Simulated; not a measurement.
# Cu3N: maximally localised Wannier functions, part 3 of 4

Aim: build maximally localised Wannier functions for Cu3N from several sets of trial orbitals, and check spreads and centres, and how well the models interpolate the bands. The runs, in order: PBE, anion s p, 4×4×4; PBE, anion s p, 6×6×6; PBE, anion p, 4×4×4; PBE, metal d and anion p, 4×4×4; PBE, metal d, 4×4×4; r2SCAN, anion s p, 4×4×4; r2SCAN, anion p, 4×4×4; r2SCAN, metal d and anion p, 4×4×4; HSE06, anion s p, 4×4×4; HSE06, metal d, 4×4×4 (level, trial orbitals, Wannier mesh).

Plane waves, PAW; no spin polarisation. Earlier steps stand in the parts before.

## (7) r2SCAN, anion s p, 4×4×4

The COD entry's cell or inner coordinates are ideal or old and differ from later refinements, so a difference from it is no clean test against experiment.

input.yaml reads:

```yaml
crystal:
  lattice:
    - [3.7893700625, 0.0, 0.0]
    - [0.0, 3.7893700625, 0.0]
    - [0.0, 0.0, 3.7893700625]
  atoms:
    - { symbol: Cu, position: [0.5, 0.0, 0.0] }
    - { symbol: Cu, position: [0.0, 0.5, 0.0] }
    - { symbol: Cu, position: [0.0, 0.0, 0.5] }
    - { symbol: "N", position: [0.0, 0.0, 0.0] }
kpoints:
  mp_grid: { grid: [6, 6, 6] }
  band_path:
    path:
      - [[0.0, 0.0, 0.0], [1.895448506692e-51, 0.5, -2.964764896782e-35], [0.5, 0.5, -1.69415136959e-35], [0.0, 0.0, 0.0], [0.5, 0.5, 0.5], [1.895448506692e-51, 0.5, -2.964764896782e-35]]
      - [[0.5, 0.5, 0.5], [0.5, 0.5, -1.69415136959e-35]]
    npoints: 10
hamiltonian:
  xc: r2scan
scf:
  occupations: { method: fermi_dirac, width: 0.02 }
  n_extra_bands: 6
output:
  forces: false
  stress: false
  eigenvalues: true
  wannier:
    kmesh: [4, 4, 4]
    projections: [{ species: "N", l: s, shell: 2 }, { species: "N", l: p, shell: 2 }]
    minimise: true
    write_hr: true
    conv_tol: 1.0e-08
    max_iter: 3000
```

Command:

```sh
> dft run input.yaml --threads 4 --pin off --max-ram 3686MiB --backend cpu --events-out ev --progress --plain --runs-dir out
```

Log, shortened:

```text
Warning: RAYON_NUM_THREADS=4 ignored (pool sized by the plan → 4); use --threads N
scf.n_extra_bands = 6 over 31 filled bands (N_el = 62.0): the run solves 37 bands
[...]
Pseudopotentials: kind: paw
Pseudopotential: Cu, paw, valence charge 19, recommended cutoff 500 eV (meta_gga), Cu.paw
Pseudopotential: N, paw, valence charge 5, recommended cutoff 500 eV (meta_gga), N.paw
Functional definition: r2SCAN
[...]
Crystal: 4 atoms, lattice volume = 54.413 Å³
Basis set: ecut = 500 eV, 1357 PW (Γ), exchange–correlation on 120×120×120 points (64 copies of the dense FFT grid, shifted against one another)
[...]
Free energy (F): -20277.567056 eV
[...]
E sigma→0 (E₀):  -20277.567044 eV
Entropy (-TS):   -0.000023 eV (-0.006 meV/atom)
Fermi energy:    11.479166 eV
[...]
--- Band table (eV; the first three rows and the last of 20) ---
[...]
Wannier search: line search 1 of at most 3000: gauge-dependent spread (as the search counts it) 1.2762082 Å², largest recent change 9.7e-3 Å² and fall left 1.9e-6 Å² against conv_tol 1.0e-8 Å², 0 stops escaped
WARN: <dir> 46 periodic images of 46 elements of H(R) lie 4.88e-4 to 1.95e-3 Å beyond their element's nearest image, near the 9.77e-4 Å window within which an element is shared among its images; whether they share it moves the interpolated H(k) by 1.2e-1 eV (Frobenius norm, root mean [...]
```

Run time: 4.2 s. Hardware: 4 threads of Arm Neoverse V2, shared host; peak memory 0.46 GiB.

wannier.win names the bands that the functions span: 13, combinations of 14-31 (counted from 1; 31 are filled). Combinations are drawn from entangled bands, so such a model needn't follow any one band.

The head of wannier.spreads.toml:

```toml
omega_i_ang2 = 6.198264262947539
omega_d_ang2 = 0.0007710823732498149
omega_od_ang2 = 0.7115754654146002
omega_total_ang2 = 6.910610810735389
least_projectability = 0.6179866615452814
b_vectors_match_mmn = true
n_iter = 50
converged = true
rejected_fitted_steps = 0
```

The functions (centres in Å, on-site energies from the top of the filled bands):

```
n       x       y       z  spread (Å²)  on-site (eV)  nearest atoms  distance (Å)
1  -0.244  -0.244  -0.245        1.701        -8.980             N4          0.42
2  -0.076  -0.076   0.401        1.736        -8.729             N4          0.42
3   0.401  -0.076  -0.076        1.737        -8.728             N4          0.42
4  -0.076   0.401  -0.076        1.737        -8.728             N4          0.42
```

Along the path each interpolated band stays within 0.05, 1.73, 1.86, 1.82 eV of the nearest computed level, from the lowest band up.

Misses of an eV or more mean that the model does not follow those bands.

## (8) r2SCAN, anion p, 4×4×4

Edit input.yaml of step 7 so:

```diff
@@ -28,3 +28,3 @@
     kmesh: [4, 4, 4]
-    projections: [{ species: "N", l: s, shell: 2 }, { species: "N", l: p, shell: 2 }]
+    projections: [{ species: "N", l: p, shell: 2 }]
     minimise: true
```

Command:

```sh
> dft run input.yaml --threads 4 --pin off --max-ram 3686MiB --backend cpu --events-out ev --progress --plain --runs-dir out
```

Log:

```text
Warning: RAYON_NUM_THREADS=4 ignored (pool sized by the plan → 4); use --threads N
scf.n_extra_bands = 6 over 31 filled bands (N_el = 62.0): the run solves 37 bands
Engine: dft, aarch64-unknown-linux-gnu
Pseudopotentials: kind: paw
Pseudopotential: Cu, paw, valence charge 19, recommended cutoff 500 eV (meta_gga), Cu.paw
Pseudopotential: N, paw, valence charge 5, recommended cutoff 500 eV (meta_gga), N.paw
Functional definition: r2SCAN
  parameter k0 = 0.174
  parameter k1 = 0.065
  parameter a1 = 4.9479
  exchange = r2scan_x(k0 = k0, k1 = k1, a1 = a1)
  correlation = r2scan_c
Crystal: 4 atoms, lattice volume = 54.413 Å³
Basis set: ecut = 500 eV, 1357 PW (Γ), exchange–correlation on 120×120×120 points (64 copies of the dense FFT grid, shifted against one another)
Bands: 37, of which v1, the nominal top of the filled ones, is band 31 counted from 1 (30 counted from 0)
Symmetry: 48 space group operations
Space group: Pm-3m (ITA 221), of the structure as read, at distance tolerance 3.8e-5 Å
k-points: 20 of 216
Non-local potential: Cu, projectors of the file, l = 0: 3, l = 1: 2, l = 2: 3, l = 3: 1
Non-local potential: N, projectors of the file, l = 0: 2, l = 1: 2, l = 2: 1
PAW form: soft (Blöchl's): semilocal exchange-correlation on the pseudo side does not see the compensation charge
PAW frozen core: Cu, regenerated for the run's functional (the file was generated under x = pbe(κ = 0.804, μ = 0.2195149727645171), c = pbe(β = 0.06672455060314922))
PAW frozen core: N, regenerated for the run's functional (the file was generated under x = pbe(κ = 0.804, μ = 0.2195149727645171), c = pbe(β = 0.06672455060314922))
PAW one-centre angular grid: Cu, 590 points (default); XC on 160 Gauss nodes
PAW one-centre angular grid: N, 302 points (default); XC on 160 Gauss nodes
Initial density: superposition of atomic densities (neutral atoms: chi_scale 0, normalization atom), corrected by the library's trained network
Initial wavefunctions: pseudopotential atomic-orbital guess
Functional: x = r2scan, c = r2scan; τ floored in thin density (d = 2e-4 eV/Å³)
SCF iter   1: F=—  HF=-20277.638334 eV  |F-HF|=—  |Δ(HF+E_count)|=         —  Δρ=3.97e-2  dr2=5.16e-1  dr2_τ=9.87e-2  ethr=1.77e-3  ⟨swp⟩=5.7  Hψ=2544  notcnv=0
preconditioner: auto → Resta (q_TF=auto, 2.788 Å⁻¹)  ε∞=10.9  [insulator: Δε(μ)=0.499 eV  Ē_g=9.847 eV  σ=0.020 eV  W_gap=1.00  n_scr=18 (ndim 8)  ℏωp=31.0 eV  f_vac=0.121  D(μ)=0.00/eV (n_scr^D=0)  ε∞_Penn≈10.9]
SCF iter   2: F=—  HF=-20277.614683 eV  |F-HF|=—  |Δ(HF+E_count)|=   2.37e-2  Δρ=1.83e-2  dr2=8.41e-2  dr2_τ=5.67e-3  ethr=8.32e-4  ⟨swp⟩=2.5  Hψ=1307  notcnv=0  defer=29
SCF iter   3: F=—  HF=-20277.573269 eV  |F-HF|=—  |Δ(HF+E_count)|=   4.14e-2  Δρ=8.70e-3  dr2=3.22e-2  dr2_τ=3.24e-4  ethr=1.36e-4  ⟨swp⟩=2.6  Hψ=1329  notcnv=0  defer=29
SCF iter   4: F=—  HF=-20277.566381 eV  |F-HF|=—  |Δ(HF+E_count)|=   6.89e-3  Δρ=1.29e-3  dr2=9.17e-4  dr2_τ=3.80e-5  ethr=5.20e-5  ⟨swp⟩=2.0  Hψ=991  notcnv=0  defer=29
SCF iter   5: F=—  HF=-20277.567092 eV  |F-HF|=—  |Δ(HF+E_count)|=   7.12e-4  Δρ=6.31e-4  dr2=3.26e-4  dr2_τ=3.67e-6  ethr=1.48e-6  ⟨swp⟩=2.0  Hψ=1138  notcnv=0  defer=29
SCF iter   6: F=—  HF=-20277.567081 eV  |F-HF|=—  |Δ(HF+E_count)|=   1.15e-5  Δρ=2.62e-4  dr2=3.15e-5  dr2_τ=4.99e-6  ethr=5.25e-7  ⟨swp⟩=2.0  Hψ=1076  notcnv=0  defer=29
SCF iter   7: F=—  HF=-20277.567055 eV  |F-HF|=—  |Δ(HF+E_count)|=   2.58e-5  Δρ=1.08e-4  dr2=7.89e-6  dr2_τ=1.80e-7  ethr=5.07e-8  ⟨swp⟩=2.0  Hψ=956  notcnv=0  defer=29
SCF iter   8: F=—  HF=-20277.567056 eV  |F-HF|=—  |Δ(HF+E_count)|=   8.19e-7  Δρ=3.24e-5  dr2=7.08e-7  dr2_τ=1.58e-8  ethr=1.27e-8  ⟨swp⟩=2.2  Hψ=882  notcnv=0  defer=29
SCF iter   9: F=-20277.567056 eV  HF=-20277.567056 eV  |F-HF|=3.27e-9  |Δ(HF+E_count)|=   1.97e-7  Δρ=9.05e-6  dr2=3.39e-8  dr2_τ=4.61e-10  ethr=1.61e-10  ⟨swp⟩=5.8  Hψ=2164  notcnv=0
SCF 1 converged in 9 iterations: F = -20277.567056 eV  dr2 = 3.39e-8
NSCF: frozen V_eff on 62 k-points
NSCF: frozen V_eff on 13 k-points
the Wannier pass solved 13 of the 64 points of its mesh, and has the states at the others by symmetry: states obtained by the crystal's operations at points that were solved too leave a residual of 6.11e-13 eV (read by the count's bands and the next), within 4.17e-6 eV
SCF converged after 9 iterations
Free energy (F): -20277.567056 eV
Harris-Foulkes:  -20277.567056 eV  (|F-HF|=3.27e-9)
Internal energy: -20277.567033 eV  (E = F + TS)
E sigma→0 (E₀):  -20277.567044 eV
Entropy (-TS):   -0.000023 eV (-0.006 meV/atom)
Fermi energy:    11.479166 eV
--- Per-component energies (eV) ---
  E_band       = -1452.226806
  E_kinetic    = 1028.640332
  E_local      = -15395.775299  (includes V_loc(G=0)·N_el)
  E_nonlocal   = 1243.466898
  E_hartree    = 6800.881053
  E_xc         = -307.495832
  E_vxc        = -452.639558  (∫ρ·V_xc dr)
  E_paw        = -5172.046189  (= ΣΔE_a)
  E_vpaw       = -1508.704284  (= ΣTr[D̂ρ^β])
  E_aug_tail   = 0.000438  (compensation charges beyond the density's cutoff)
  E_vtau       = 30.998421  (kinetic-family band-sum trace: ∫τ·v_τ [+ j·A + Jᵃ·Aᵃ] dr)
  E_ewald      = -8474.305545
  E_core_change = -0.932889  (= ΣΔE_core)
  E_smearing   = -0.000023  (= −TS)
  E_closure    = 0.000000  (closes the sum)
  Σ components = -20277.567056   (vs F -20277.567056, Δ=0.00e0)
--- Band table (eV; the first three rows and the last of 20) ---
  k-point 0: bands = ["-105.1032", "-105.0961", "-105.0961", "-61.1122", "-61.1122", "-61.1122", "-60.8550", "-60.8550", "-60.8550", "-60.8514", "-60.8514", "-60.8514", "-6.6017", "5.9082", "6.3027", "6.3027", "6.3027", "7.2828", "7.2828", "7.2828", "7.7213", "7.7213", "8.8114", "8.8114", "8.8587", "8.8587", "8.8587", "9.3909", "9.3909", "9.3909", "9.4670", "12.5673", "17.0591", "17.0591", "18.3573", "18.3573", "18.3573"]
  k-point 1: bands = ["-105.1028", "-105.0965", "-105.0961", "-61.1120", "-61.1120", "-61.1118", "-60.8555", "-60.8548", "-60.8548", "-60.8517", "-60.8517", "-60.8514", "-6.5014", "5.2613", "6.0282", "6.0282", "6.2832", "7.3115", "7.5454", "7.5454", "7.7386", "7.8403", "8.8136", "8.8290", "8.8616", "8.8616", "9.0866", "9.3910", "9.3960", "9.4785", "9.4785", "12.8674", "15.9505", "17.2368", "18.4851", "18.4851", "19.7090"]
  k-point 2: bands = ["-105.1017", "-105.0976", "-105.0961", "-61.1115", "-61.1115", "-61.1110", "-60.8566", "-60.8545", "-60.8545", "-60.8525", "-60.8525", "-60.8515", "-6.2869", "4.0382", "5.6780", "5.6780", "6.8253", "7.3724", "7.7342", "7.8338", "7.8338", "8.1335", "8.7660", "8.8125", "8.8655", "8.8655", "9.0016", "9.2067", "9.3913", "9.7073", "9.7073", "13.2091", "15.0660", "17.8111", "18.7654", "18.7654", "20.6343"]
  k-point 19: bands = ["-105.0984", "-105.0984", "-105.0984", "-61.1522", "-61.0896", "-61.0896", "-60.8717", "-60.8717", "-60.8717", "-60.8368", "-60.8368", "-60.8368", "-5.2733", "3.2109", "3.2109", "3.2109", "7.5480", "8.2141", "8.2141", "8.2141", "8.2533", "8.2533", "8.2533", "9.0592", "9.0592", "9.3633", "9.3633", "9.3633", "11.3636", "11.3636", "11.3636", "12.2679", "12.2679", "12.2679", "17.6879", "20.0252", "20.0252"]
Wannier search: line search 1 of at most 3000: gauge-dependent spread (as the search counts it) 0.0316160 Å², largest recent change 6.9e-18 Å² and fall left 2.3e-22 Å² against conv_tol 1.0e-8 Å², 0 stops escaped
```

Run time: 4.1 s. Hardware: 4 threads of Arm Neoverse V2, shared host; peak memory 0.45 GiB.

wannier.win names the bands that the functions span: combinations of 14-31 (counted from 1; 31 are filled). Combinations are drawn from entangled bands, so such a model needn't follow any one band.

The head of wannier.spreads.toml:

```toml
omega_i_ang2 = 6.72705324917375
omega_d_ang2 = 0.000000000000000000000008848554125343331
omega_od_ang2 = 0.031615970805644274
omega_total_ang2 = 6.758669219979394
least_projectability = 0.628060234735809
b_vectors_match_mmn = true
n_iter = 5
converged = true
rejected_fitted_steps = 0
```

The functions (centres in Å, on-site energies from the top of the filled bands):

```
n      x      y      z  spread (Å²)  on-site (eV)  nearest atoms  distance (Å)
1  0.000  0.000  0.000        2.253        -5.938             N4          0.00
2  0.000  0.000  0.000        2.253        -5.938             N4          0.00
3  0.000  0.000  0.000        2.253        -5.938             N4          0.00
```

Along the path each interpolated band stays within 1.80, 1.80, 1.77 eV of the nearest computed level, from the lowest band up.

Misses of an eV or more mean that the model does not follow those bands.

## (9) r2SCAN, metal d and anion p, 4×4×4

Edit input.yaml of step 8 so:

```diff
@@ -28,3 +28,3 @@
     kmesh: [4, 4, 4]
-    projections: [{ species: "N", l: p, shell: 2 }]
+    projections: [{ species: Cu, l: d, shell: 3 }, { species: "N", l: p, shell: 2 }]
     minimise: true
@@ -33 +33,5 @@
     max_iter: 3000
+  write_density: true
+  write_potential: true
+  elf: true
+  volumetric_format: npy
```

Command:

```sh
> dft run input.yaml --threads 4 --pin off --max-ram 3686MiB --backend cpu --events-out ev --progress --plain --runs-dir out
```

Log, shortened:

```text
Warning: RAYON_NUM_THREADS=4 ignored (pool sized by the plan → 4); use --threads N
scf.n_extra_bands = 6 over 31 filled bands (N_el = 62.0): the run solves 37 bands
[...]
Pseudopotentials: kind: paw
Pseudopotential: Cu, paw, valence charge 19, recommended cutoff 500 eV (meta_gga), Cu.paw
Pseudopotential: N, paw, valence charge 5, recommended cutoff 500 eV (meta_gga), N.paw
Functional definition: r2SCAN
[...]
Crystal: 4 atoms, lattice volume = 54.413 Å³
[...]
SCF converged after 9 iterations
Free energy (F): -20277.567056 eV
[...]
E sigma→0 (E₀):  -20277.567044 eV
Entropy (-TS):   -0.000023 eV (-0.006 meV/atom)
Fermi energy:    11.479166 eV
[...]
--- Band table (eV; the first three rows and the last of 20) ---
[...]
Wannier search: line search 1 of at most 3000: gauge-dependent spread (as the search counts it) 1.3843139 Å², largest recent change 3.7e-1 Å² and fall left 3.6e-4 Å² against conv_tol 1.0e-8 Å², 0 stops escaped
```

It took 4.5 s on 4 threads of Arm Neoverse V2, shared host; peak memory 0.46 GiB.

wannier.win names the bands that the functions span: 14-31 (counted from 1; 31 are filled).

The head of wannier.spreads.toml:

```toml
omega_i_ang2 = 12.378871302008449
omega_d_ang2 = 0.00000000000000000000002846369858272267
omega_od_ang2 = 1.3782026488075343
omega_total_ang2 = 13.757073950815982
least_projectability = 0.4475796408517003
b_vectors_match_mmn = true
n_iter = 20
converged = true
rejected_fitted_steps = 0
```

The functions (centres in Å, on-site energies from the top of the filled bands):

```
 n      x      y      z  spread (Å²)  on-site (eV)  nearest atoms  distance (Å)
 1  1.895  0.000  0.000        0.792        -2.908            Cu1          0.00
 2  1.895  0.000  0.000        0.495        -2.953            Cu1          0.00
 3  1.895  0.000  0.000        0.487        -2.752            Cu1          0.00
 4  1.895  0.000  0.000        0.792        -2.908            Cu1          0.00
 5  1.895  0.000  0.000        0.495        -2.953            Cu1          0.00
 6  0.000  1.895  0.000        0.792        -2.908            Cu2          0.00
 7  0.000  1.895  0.000        0.487        -2.752            Cu2          0.00
 8  0.000  1.895  0.000        0.495        -2.953            Cu2          0.00
 9  0.000  1.895  0.000        0.792        -2.908            Cu2          0.00
10  0.000  1.895  0.000        0.495        -2.953            Cu2          0.00
11  0.000  0.000  1.895        0.792        -2.908            Cu3          0.00
12  0.000  0.000  1.895        0.495        -2.953            Cu3          0.00
13  0.000  0.000  1.895        0.495        -2.953            Cu3          0.00
14  0.000  0.000  1.895        0.792        -2.908            Cu3          0.00
15  0.000  0.000  1.895        0.487        -2.752            Cu3          0.00
16  0.000  0.000  0.000        1.524        -5.832             N4          0.00
17  0.000  0.000  0.000        1.524        -5.832             N4          0.00
18  0.000  0.000  0.000        1.524        -5.832             N4          0.00
```

Along the path each interpolated band stays within 0.03, 0.02, 0.02, 0.02, 0.05, 0.07, 0.02, 0.03, 0.04, 0.04, 0.05, 0.06 and so on, 0.32 at most for the rest, eV of the nearest computed level, from the lowest band up.

## (10) HSE06, anion s p, 4×4×4

input.yaml reads:

```yaml
crystal:
  lattice:
    - [3.7893700625, 0.0, 0.0]
    - [0.0, 3.7893700625, 0.0]
    - [0.0, 0.0, 3.7893700625]
  atoms:
    - { symbol: Cu, position: [0.5, 0.0, 0.0] }
    - { symbol: Cu, position: [0.0, 0.5, 0.0] }
    - { symbol: Cu, position: [0.0, 0.0, 0.5] }
    - { symbol: "N", position: [0.0, 0.0, 0.0] }
kpoints:
  mp_grid: { grid: [4, 4, 4] }
  band_path:
    path:
      - [0.0, 0.0, 0.0]
      - [0.0, 0.5, 0.0]
      - [0.5, 0.5, 0.0]
      - [0.5, 0.5, 0.5]
      - [0.0, 0.5, 0.5]
      - [0.5, 0.5, 0.3]
    npoints: 1
hamiltonian:
  xc: hse06
scf:
  occupations: { method: fermi_dirac, width: 0.02 }
  n_extra_bands: 6
output:
  forces: false
  stress: false
  eigenvalues: true
  wannier:
    kmesh: [4, 4, 4]
    projections: [{ species: "N", l: s, shell: 2 }, { species: "N", l: p, shell: 2 }]
    minimise: true
    write_hr: true
    conv_tol: 1.0e-08
    max_iter: 3000
```

Command:

```sh
> dft run input.yaml --threads 4 --pin off --max-ram 3686MiB --backend cpu --events-out ev --progress --plain --runs-dir out
```

Log, shortened:

```text
Warning: RAYON_NUM_THREADS=4 ignored (pool sized by the plan → 4); use --threads N
scf.n_extra_bands = 6 over 31 filled bands (N_el = 62.0): the run solves 37 bands
[...]
Pseudopotentials: kind: paw
Pseudopotential: Cu, paw, valence charge 19, recommended cutoff 420 eV (normal), Cu.paw
Pseudopotential: N, paw, valence charge 5, recommended cutoff 420 eV (normal), N.paw
Functional definition: HSE06
[...]
Crystal: 4 atoms, lattice volume = 54.413 Å³
[...]
Free energy (F): -20255.530052 eV
Frozen-core exchange: fock
[...]
E sigma→0 (E₀):  -20255.530052 eV
Fermi energy:    11.107045 eV
[...]
--- Band table (eV; the first three rows and the last of 10) ---
[...]
Wannier search: line search 1 of at most 3000: gauge-dependent spread (as the search counts it) 1.2365595 Å², largest recent change 1.0e-2 Å² and fall left 1.3e-6 Å² against conv_tol 1.0e-8 Å², 0 stops escaped
```

Run time: 59 s. Hardware: 4 threads of Arm Neoverse V2, shared host; peak memory 0.93 GiB.

wannier.win names the bands that the functions span: 13, combinations of 14-31 (counted from 1; 31 are filled). Combinations are drawn from entangled bands, so such a model needn't follow any one band.

The head of wannier.spreads.toml:

```toml
omega_i_ang2 = 7.554297749730857
omega_d_ang2 = 0.0021279251086164714
omega_od_ang2 = 0.7304203454102253
omega_total_ang2 = 8.2868460202497
least_projectability = 0.6386890717747196
b_vectors_match_mmn = true
n_iter = 37
converged = true
rejected_fitted_steps = 0
```

The functions (centres in Å, on-site energies from the top of the filled bands):

```
n       x       y       z  spread (Å²)  on-site (eV)  nearest atoms  distance (Å)
1  -0.242  -0.242  -0.242        2.022        -8.693             N4          0.42
2  -0.073  -0.073   0.392        2.088        -8.282             N4          0.41
3   0.392  -0.073  -0.073        2.088        -8.282             N4          0.41
4  -0.073   0.392  -0.073        2.088        -8.281             N4          0.41
```

(Part 3 of 4 ends here.)
